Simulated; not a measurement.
# Energy ranking of CsHg2 structures

Theory: DFT PBE, scalar-relativistic, plane waves, PAW. Settings: cutoff 420 eV, Γ-centred meshes no coarser than 0.19 Å⁻¹ for metals and 0.3 Å⁻¹ for insulators (2π included), Gaussian smearing.

These are static lattice energies at zero pressure. Larger cells and other orderings weren't all tried, so the list isn't exhaustive. The k mesh leaves about 4 meV/atom of noise in metals. Spin–orbit coupling is left out. No run is spin-polarised.

```tsv
#	started from	space group	atoms	V (Å³/atom)	ΔE (meV/atom)	gap on mesh (eV)
1	database cell	Imma (No. 74)	6	42.0	0	0.00
2	MoSi2 (C11b) type	I4/mmm (No. 139)	3	39.6	50	0.00
3	fluorite type	Fm-3m (No. 225)	3	56.2	173	0.00
```

The lowest structure: Space group Imma (No. 74), orthorhombic, a = 5.639 Å, b = 9.082 Å, c = 9.841 Å. Cs has 12 Hg at 3.93–4.21 Å and 4 Cs at 4.66–4.80 Å; around Hg lie 3 Hg at 3.23–3.27 Å and 1 Hg at 3.58 Å (next Cs at 3.93 Å). Its energy against the elements is -0.27 eV/atom. Energies over the elements count from the lowest elemental structures computed at the same level, with no empirical corrections.

```
Cs Hg
1.0
    -2.81929    4.54104    4.92030
     2.81929   -4.54104    4.92030
     2.81929    4.54104   -4.92030
Cs Hg
2 4
Direct
  0.30290 0.55290 0.75000
  0.69710 0.44710 0.25000
  0.89949 0.82968 0.06982
  0.10051 0.17032 0.93019
  0.25986 0.82968 0.43018
  0.74014 0.17032 0.56981
```

The second: Space group I4/mmm (No. 139), tetragonal, a = 4.385 Å, c = 12.373 Å. Cs is coordinated by 2 Hg at 3.72 Å, 8 Hg at 3.96 Å and 4 Cs at 4.38 Å; Hg is coordinated by 4 Hg at 3.34 Å, 1 Cs at 3.72 Å, 4 Cs at 3.96 Å and 4 Hg at 4.38 Å.

Problem. At what pressure would number 2, the only denser structure, take over if both were incompressible?

Solution. ΔE/ΔV is 50 meV/atom over 41.99 − 39.64 Å³/atom, about 3.4 GPa. This crude estimate ignores compression.

Run times: 7 of the runs behind this took 4.6 s to 7.9 min of wall time each (median 95 s), on one thread of various Arm Neoverse and Intel Xeon processors (where recorded). Some hosts were shared, so the times are rough. The program was a development build.
